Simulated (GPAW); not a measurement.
# PtS2 (P-3m1) in GPAW: settings compared, part 2 of 2

GPAW 26.7.0. The steps go on from the part before.

## Step 5: Single point, PBE

File run.py:

```python
from ase import Atoms
from ase.dft.bandgap import bandgap
from ase.io import write
from ase.units import GPa
from gpaw import GPAW, PW

atoms = Atoms(['Pt', 'S', 'S'],
              cell=[[3.5432, 0.0, 0.0],
                    [-1.7716, 3.0685012107, 0.0],
                    [0.0, 0.0, 5.0388]],
              scaled_positions=[[0.0, 0.0, 0.0],
                                [0.6666666667, 0.3333333333, 0.773],
                                [0.3333333333, 0.6666666667, 0.227]],
              pbc=True)

calc = GPAW(mode=PW(600),
            xc='PBE',
            kpts={'size': (9, 9, 5), 'gamma': True},
            occupations={'name': 'methfessel-paxton', 'order': 0, 'width': 0.023},
            nbands=26,
            convergence={'density': 1e-05, 'energy': 1e-05},
            maxiter=150,
            txt='gpaw.txt')
atoms.calc = calc
energy = atoms.get_potential_energy()
forces = atoms.get_forces()
stress = atoms.get_stress()
calc.write('gs.gpw')
write('result.traj', atoms)
print(f'Energy: {energy:.6f} eV')
print('Forces (eV/A):')
print(forces.round(4))
print('Stress (GPa):', (stress / GPa).round(3))
print('Fermi level:', round(calc.get_fermi_level(), 4), 'eV')
print(f'Gap: {bandgap(calc)[0]:.4f} eV, direct: {bandgap(calc, direct=True)[0]:.4f} eV')
```

Potentials or basis: GPAW PAW data sets (gpaw-data 1.2.1), pw.

Launch:

```
> OMP_NUM_THREADS=1 python run.py
```

gpaw.txt:

```text
__  _  _
 | _ |_)|_||  |
 |__||  | ||/\| - 26.7.0

Input parameters:
  mode=PW(ecut=600.0),
  convergence={'density': 1e-05, 'energy': 1e-05},
  kpts=MonkhorstPack(size=(9, 9, 5), gamma=True),
  maxiter=150,
  nbands=26,
  occupations=Occupations(name='methfessel-paxton', order=0, width=0.023),
  xc=XC(name='PBE')

Diagonalizing LCAO Hamiltonian
Converting LCAO to pw mode

            S

         S

       Pt

Atoms  # Å, Bohr magnetons
|   | symbol |         x |        y |        z |    initial magnetic moments |
|---|--------|-----------|----------|----------|-----------------------------|
| 0 |     Pt |  0.000000 | 0.000000 | 0.000000 | ( 0.0000,  0.0000,  0.0000) |
| 1 |      S |  1.771600 | 1.022834 | 3.894992 | ( 0.0000,  0.0000,  0.0000) |
| 2 |      S | -0.000000 | 2.045667 | 1.143808 | ( 0.0000,  0.0000,  0.0000) |

Unit cell  # Å
| periodic |         x |        y |        z |  lengths |     angles |
|----------|-----------|----------|----------|----------|------------|
|      yes |  3.543200 | 0.000000 | 0.000000 | 3.543200 |  90.000000 |
|      yes | -1.771600 | 3.068501 | 0.000000 | 3.543200 |  90.000000 |
|      yes |  0.000000 | 0.000000 | 5.038800 | 5.038800 | 120.000000 |

Number of symmetries: 12
Symmetry operations  # r_c * U_cc + t_c -> r_c
|    | kind |            matrix            |
|----|------|------------------------------|
|  0 |  σ   |  1, 1, 0,  0,-1, 0,  0, 0, 1 |
|  1 |  S6  |  1, 1, 0, -1, 0, 0,  0, 0,-1 |
|  2 |  E   |  1, 0, 0,  0, 1, 0,  0, 0, 1 |
|  3 |  C2  |  1, 0, 0, -1,-1, 0,  0, 0,-1 |
[... 141 lines left out ...]
SCF iterations
|iter     | |      energy | eigst |  dens |
|---------|-|-------------|-------|-------|
|iter:   1| |  -17.023964 | +0.36 |       |
|iter:   2| |  -16.488312 | -1.67 | -1.05 |
|iter:   3| |  -15.533657 | -1.57 | -1.13 |
|iter:   4| |  -15.511228 | -3.24 | -1.61 |
|iter:   5| |  -15.497348 | -3.27 | -1.82 |
|iter:   6| |  -15.497395 | -4.70 | -2.77 |
|iter:   7| |  -15.497473c| -5.07 | -3.23 |
|iter:   8| |  -15.497476c| -6.66 | -4.03 |
|iter:   9| |  -15.497476c| -7.57c| -4.52 |
|iter:  10| |  -15.497476c| -7.85c| -5.08c|

Converged in 10 steps
Energy contributions relative to reference atoms: (reference = -522090.602563)

Energy contributions:
  Kinetic:          12.471709
  Coulomb:         -13.205628
  Zero:             -0.301831
  External:          0.000000
  Xc:              -14.461726
  Entropy:          -0.000000
  Spinorbit:         0.000000
  ----------------------------
  Free energy:     -15.497476
  Extrapolated:    -15.497476

dipole moment: (-6.144397, -10.642408, -17.475948)  # |e|*Ang

Fermi level: 8.180
Eigenvalues  # (at kpt = [0.000, 0.000, 0.000])
| band index |      eig [eV] | occ [0-2] |
|------------|---------------|-----------|
|          0 |       -46.520 |     2.000 |
|        ... |               |           |
|          6 |         0.377 |     2.000 |
|          7 |         0.494 |     2.000 |
|          8 |         3.396 |     2.000 |
|          9 |         3.396 |     2.000 |
|         10 |         5.600 |     2.000 |
|         11 |         6.269 |     2.000 |
[... 8 lines left out ...]
|         20 |        19.345 |     0.000 |
|         21 |        19.921 |     0.000 |
|        ... |               |           |
|         25 |        21.130 |     0.000 |

Gap: 0.990 eV
Transition (v -> c):
  (s=0, k=12, n=13, [0.22, 0.00, -0.20]) -> (s=0, k=22, n=14, [0.33, 0.00, -0.20])
Direct/indirect transitions are different
Direct gap: 1.039 eV
Transition at: (s=0, k=12, n=13, [0.22, 0.00, -0.20])

Forces  # eV/Ang
|       x |        y |        z |
|---------|----------|----------|
| 0.00000 | -0.00000 |  0.00000 |  # Pt   0
| 0.00000 |  0.00000 | -1.29180 |  # S    1
| 0.00000 | -0.00000 |  1.29180 |  # S    2

Stress tensor  # eV/Ang^3
|         x |         y |         z |
|-----------|-----------|-----------|
| -0.076985 |  0.000000 |  0.000000 |
|  0.000000 | -0.076985 | -0.000000 |
|  0.000000 | -0.000000 | -0.065977 |

# Writing to gs.gpw (mode='')
```

What came out:

* Free energy: -15.4975 eV
* Pressure: 11.7 GPa
* Largest force: 1.292 eV/Å
* Band gap on the k mesh: 0.99 eV, indirect (least direct gap 1.04 eV)

Forces in eV/Å, atoms in the order of the input:
```
Pt   0.000  0.000  0.000
S    0.000  0.000 -1.292
S    0.000  0.000  1.292
```

Stress tensor (GPa, compression positive):
```
12.33  0.00  0.00
 0.00 12.33  0.00
 0.00  0.00 10.57
```

Levels at points of the mesh, in eV from the valence-band top:
| k point | band 10 | band 11 | band 12 | band 13 | band 14 | band 15 | band 16 | band 17 | band 18 | band 19 |
| --- | --- | --- | --- | --- | --- | --- | --- | --- | --- | --- |
| (0.00, 0.00, 0.00) | -4.00 | -1.80 | -1.13 | -1.13 | -0.12 | 2.43 | 2.43 | 4.77 | 5.77 | 7.86 |

Caveat: spin-orbit coupling is left out, which moves the levels of the heavy elements; an odd mesh through Γ misses points on the zone boundary, where band edges often lie; forces of over 1 eV/Å show positions far from the minimum, so gaps and moduli don't describe the material at rest.

## Step 6: Single point, PBE

File run.py:

```python
from ase.dft.bandgap import bandgap
from ase.io import read, write
from ase.units import GPa
from gpaw import GPAW, PW

atoms = read('POSCAR')

calc = GPAW(mode=PW(600),
            xc='PBE',
            kpts={'size': (9, 9, 5), 'gamma': True},
            occupations={'name': 'methfessel-paxton', 'order': 0, 'width': 0.024},
            nbands=26,
            convergence={'density': 1e-05, 'energy': 1e-05},
            maxiter=150,
            txt='gpaw.txt')
atoms.calc = calc
energy = atoms.get_potential_energy()
forces = atoms.get_forces()
stress = atoms.get_stress()
calc.write('gs.gpw')
write('result.traj', atoms)
print(f'Energy: {energy:.6f} eV')
print('Forces (eV/A):')
print(forces.round(4))
print('Stress (GPa):', (stress / GPa).round(3))
print('Fermi level:', round(calc.get_fermi_level(), 4), 'eV')
print(f'Gap: {bandgap(calc)[0]:.4f} eV, direct: {bandgap(calc, direct=True)[0]:.4f} eV')
```

File POSCAR:

```
PtS2
1.0
    3.5432000000      0.0000000000      0.0000000000
   -1.7716000000      3.0685012107      0.0000000000
    0.0000000000      0.0000000000      5.0388000000
Pt S
1 2
Direct
    0.0000000000      0.0000000000      0.0000000000
    0.6666666667      0.3333333333      0.7730000000
    0.3333333333      0.6666666667      0.2270000000
```

Potentials or basis: GPAW PAW data sets (gpaw-data 1.2.1), pw.

Launch:

```
> OMP_NUM_THREADS=1 python run.py
```

It converged, with:

```yaml
Free_energy: -15.4975 eV
Pressure: 11.7 GPa
Largest_force: 1.292 eV/Å
Band_gap_on_the_k_mesh: 0.99 eV, indirect (least direct gap 1.04 eV)
```

Forces in eV/Å, atoms in the order of the input:
```
Pt   0.000  0.000  0.000
S    0.000  0.000 -1.292
S    0.000  0.000  1.292
```

Stress tensor (GPa, compression positive):
```
12.33  0.00  0.00
 0.00 12.33  0.00
 0.00  0.00 10.57
```

Levels at points of the mesh, in eV from the valence-band top:
```csv
k point,band 11,band 12,band 13,band 14,band 15,band 16,band 17,band 18
"(0.00, 0.00, 0.00)",-1.80,-1.13,-1.13,-0.12,2.43,2.43,4.77,5.77
```

Caveat: spin-orbit coupling is left out, which moves the levels of the heavy elements; an odd mesh through Γ misses points on the zone boundary, where band edges often lie; forces of over 1 eV/Å show positions far from the minimum, so gaps and moduli don't describe the material at rest.

## Step 7: Overview

```csv
task,level,potentials or basis,cell,smearing,optimizer,fmax,max steps,convergence,gap on the mesh (eV),pressure (GPa),largest force (eV/Å)
relaxation of cell and atoms,PBEsol,"PAW data sets generated in the run's folder for this functional, pw",relaxed,fermi-dirac 0.05 eV,LBFGS,0.01 eV/Å,60,density=1e-05 forces=0.0001,0.20,0.0,-
single point,PBE,"GPAW PAW data sets (gpaw-data 1.2.1), pw",as given,gaussian 0.018 eV,-,-,-,-,0.99,11.7,1.29
single point,PBE,"GPAW PAW data sets (gpaw-data 1.2.1), pw",as given,gaussian 0.02 eV,-,-,-,-,0.99,11.7,1.29
single point,PBE,"GPAW PAW data sets (gpaw-data 1.2.1), pw",as given,gaussian 0.023 eV,-,-,-,-,0.99,11.7,1.29
single point,PBE,"GPAW PAW data sets (gpaw-data 1.2.1), pw",as given,gaussian 0.024 eV,-,-,-,-,0.99,11.7,1.29
```

Alike in all rows: no spin polarisation; k mesh 9 × 9 × 5; cutoff (eV) 600.

Caveats: spin-orbit coupling is left out, which moves the levels of the heavy elements; an odd mesh through Γ misses points on the zone boundary, where band edges often lie; forces of over 1 eV/Å show positions far from the minimum, so gaps and moduli don't describe the material at rest (some runs); the real-space grid changes only in steps as the cell moves (some runs).

Absolute energies hang on the potentials; compare differences alone.
